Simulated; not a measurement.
**CaF2 (P4/mmm), stationary points along a deformation path**

Theory: DFT r2SCAN, scalar-relativistic, plane waves, PAW. Cutoff 500 eV, Γ-centred 8×8×8 k-points, Gaussian smearing of 0.05 eV. No spin polarisation. Energies are free energies at this smearing, counted from the undisturbed cell; pressure is positive in compression.

The starting cell (as given, not relaxed at this level; it stands at -3.3 GPa; this form isn't the usual structure):

```
CELL_PARAMETERS angstrom
3.74957 0.00000 0.00000
0.00000 3.74957 0.00000
0.00000 0.00000 3.02289
ATOMIC_POSITIONS crystal
Ca 0.00000 0.00000 0.50000
F 0.00000 0.50000 0.00000
F 0.50000 0.00000 0.00000
```

At fixed volume and fractional coordinates, lengths along (0.000, 0.000, 1.000) are scaled against those across it; ρ is that ratio over its starting value. V = 14.167 Å³/atom. Δσ is the stress along the axis less the mean stress across it (compression positive).

```
    ρ  ΔE (meV/atom)  Δσ (GPa) space group
0.800          279.5     43.91       P4/mmm
0.850          145.8     31.10       P4/mmm
0.920           37.3     15.57       P4/mmm
0.960            8.5      7.43       P4/mmm
1.000            0.0     -0.40       P4/mmm
1.050           14.8     -9.97       P4/mmm
1.100           55.1    -19.42       P4/mmm
1.200          202.2    -38.26       P4/mmm
1.300          426.7    -57.17       P4/mmm
```

**Question.** How does the stress give the slope of the energy, and where is the energy stationary?

**Answer.** Along the path d ln(length) is 2/3 d ln ρ on the axis and −1/3 d ln ρ across it, so dE/d ln ρ = −(2/3) V Δσ: the energy falls with ρ where Δσ is positive. Δσ vanishes or changes sign between ρ = 0.960 and 1.000, a minimum (near 1.00 by linear interpolation). Pairs of stationary points between two samples would go unseen, and could change a minimum read from distant neighbours into a maximum.

**Question.** Integrate that slope from ρ = 1 to 1.200 by the trapezoid rule.

**Answer.** With V/N in Å³ and 1 eV/Å³ = 160.2 GPa the slopes at ρ = 1.000, 1.050, 1.100, 1.200 are 24, 588, 1145, 2255 meV/atom per unit of ln ρ. The steps add 14.9 + 40.3 + 147.9 = 203.1 meV/atom, against 202.2 from the energies; the trapezoid rule misses the curvature of the slope within each step.

Cost: 9 runs of about 0.93 core-minutes in all, on Arm Neoverse V2 (shared hosts).